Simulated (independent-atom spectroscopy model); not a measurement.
Simulated ion backscattering from a thin film (Rutherford cross sections with L'Ecuyer screening, mean atomic weights, no energy loss or resonances); ideal resolution, and atoms about as light as the ion give no peak. Conditions: 2.3 MeV ⁴He ions, scattering angle 150°.

Question: Which composition gives this spectrum?

```tsv
energy (keV)	relative intensity
885	1.8
1968	13.9
2135	100.0
```

In this model the signal per atom, relative to the largest, is 0.00907 for the peak at 885, 0.277 for the peak at 1968, 1.00 for the peak at 2135.

A. HgMoO₄
B. Hg₂MoO₄
C. Hg₂Mo₂O₃
D. Hg₂Mo₂O₇

Answer: B. Assignments: 885 O, 1968 Mo, 2135 Hg. Intensity over signal per atom gives O 1.8/0.00907 ≈ 200, Mo 13.9/0.277 ≈ 50, Hg 100.0/1.00 ≈ 100, in the ratio 4 : 1 : 2.
